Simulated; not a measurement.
# YH3O3: the band gap up the ladder of functionals

The task here is to estimate one member of a computed series from the others.

The runs shown are made with an electronic-structure code. PAW datasets, plane waves. Computed at 0 K without zero-point motion; spin polarisation is off.

### The cell

The cell was relaxed beforehand with r2SCAN.

It is hexagonal, P6_3/m (No. 176); conventional cell a = 6.280 Å, c = 3.531 Å, 8.61 Å³ an atom. Y has 9 O at 2.41–2.45 Å and 6 H at 2.76 Å; H has 1 O at 0.96 Å; O has 1 H at 0.96 Å.

Coordinates:

```
CELL_PARAMETERS angstrom
6.27989 0.00000 0.00000
-3.13994 5.43854 0.00000
0.00000 0.00000 3.53128
ATOMIC_POSITIONS crystal
Y 0.33333 0.66667 0.25000
Y 0.66667 0.33333 0.75000
H 0.86140 0.13814 0.25000
H 0.72327 0.86140 0.75000
H 0.27673 0.13860 0.25000
H 0.13860 0.86186 0.75000
H 0.13814 0.27673 0.75000
H 0.86186 0.72327 0.25000
O 0.60399 0.68866 0.75000
O 0.68866 0.08467 0.25000
O 0.39601 0.31134 0.25000
O 0.31134 0.91533 0.75000
O 0.08467 0.39601 0.75000
O 0.91533 0.60399 0.25000
```

The first run:

Input file input.yaml:

```yaml
crystal:
  lattice:
    - [6.2798855345, 0.0, 0.0]
    - [-3.1399427673, 5.4385404058, 0.0]
    - [0.0, 0.0, 3.5312833676]
  atoms:
    - { symbol: "Y", position: [0.3333333333, 0.6666666667, 0.25] }
    - { symbol: "Y", position: [0.6666666667, 0.3333333333, 0.75] }
    - { symbol: H, position: [0.8614038353, 0.1381384879, 0.25] }
    - { symbol: H, position: [0.7232653474, 0.8614038353, 0.75] }
    - { symbol: H, position: [0.2767346526, 0.1385961647, 0.25] }
    - { symbol: H, position: [0.1385961647, 0.8618615121, 0.75] }
    - { symbol: H, position: [0.1381384879, 0.2767346526, 0.75] }
    - { symbol: H, position: [0.8618615121, 0.7232653474, 0.25] }
    - { symbol: O, position: [0.6039922261, 0.688660009, 0.75] }
    - { symbol: O, position: [0.688660009, 0.0846677829, 0.25] }
    - { symbol: O, position: [0.3960077739, 0.311339991, 0.25] }
    - { symbol: O, position: [0.311339991, 0.9153322171, 0.75] }
    - { symbol: O, position: [0.0846677829, 0.3960077739, 0.75] }
    - { symbol: O, position: [0.9153322171, 0.6039922261, 0.25] }
kpoints:
  mp_grid: { grid: [6, 6, 8] }
  band_path:
    path:
      - [[0.0, 0.0, 0.0], [0.5, 6.011238095605e-17, 3.47264307297e-19], [0.3333333333333, 0.3333333333333, 2.31509538198e-19], [0.0, 0.0, 0.0], [2.094340307888e-36, 1.459690491881e-36, 0.5], [0.5, 5.983608084702e-17, 0.5], [0.3333333333333, 0.3333333333333, 0.5], [2.094340307888e-36, 1.459690491881e-36, 0.5]]
      - [[0.5, 5.983608084702e-17, 0.5], [0.5, 6.011238095605e-17, 3.47264307297e-19]]
      - [[0.3333333333333, 0.3333333333333, 0.5], [0.3333333333333, 0.3333333333333, 2.31509538198e-19]]
    npoints: 10
hamiltonian:
  xc: pbe
scf:
  occupations: { method: fermi_dirac, width: 0.02 }
  n_extra_bands: 7
output:
  forces: true
  stress: true
  eigenvalues: true
  write_density: true
  write_potential: true
  elf: true
  volumetric_format: npy
```

Steps of the session up to this table: PBE bands along the symmetry lines; r2SCAN; HSE06 at the same geometry; PBE+SOC at the same geometry; PBE0.

One of the session's tables, all rows but one given; the rest of the session is left out.

| level | gap (eV) |
| --- | --- |
| PBE | 3.85 |
| r2SCAN | 4.41 |
| HSE06 | ? |
| PBE+SOC | 3.85 |
| PBE0 | 6.30 |

**Question.** Estimate the row for HSE06.

The run gave: gap (eV): 5.56. In the column «gap (eV)» it lies between r2SCAN (4.41) and PBE0 (6.30).

Meshes: PBE 6×6×8, r2SCAN 6×6×8, HSE06 6×6×4, PBE+SOC 6×6×8, PBE0 6×6×4

In words: PBE+SOC gives the least gap, 3.85 eV, and PBE0 the largest, 6.30 eV. PBE reaches 69 % of the HSE06 value, and r2SCAN 79 %. PBE0 lies 0.75 eV above HSE06, which differs from it by screening the long-range exchange.

Limits of these values: Warnings in the runs' records: stress scf threshold loose, stress exchange threshold loose.

Cost: 5 timed runs behind this (inputs of 14 atoms) took 22 s to 2 min of wall time each (median 30 s), on one NVIDIA H100 GPU, with 2 threads of AMD EPYC 7R13 (Zen 3). For example: r2SCAN single point, 22 s; PBE band structure, 30 s; PBE0 single point, 1.8 min; HSE06 single point, 2 min. Each time covers all that its run computed. The hosts were shared, so the times are rough. The program was a development build.
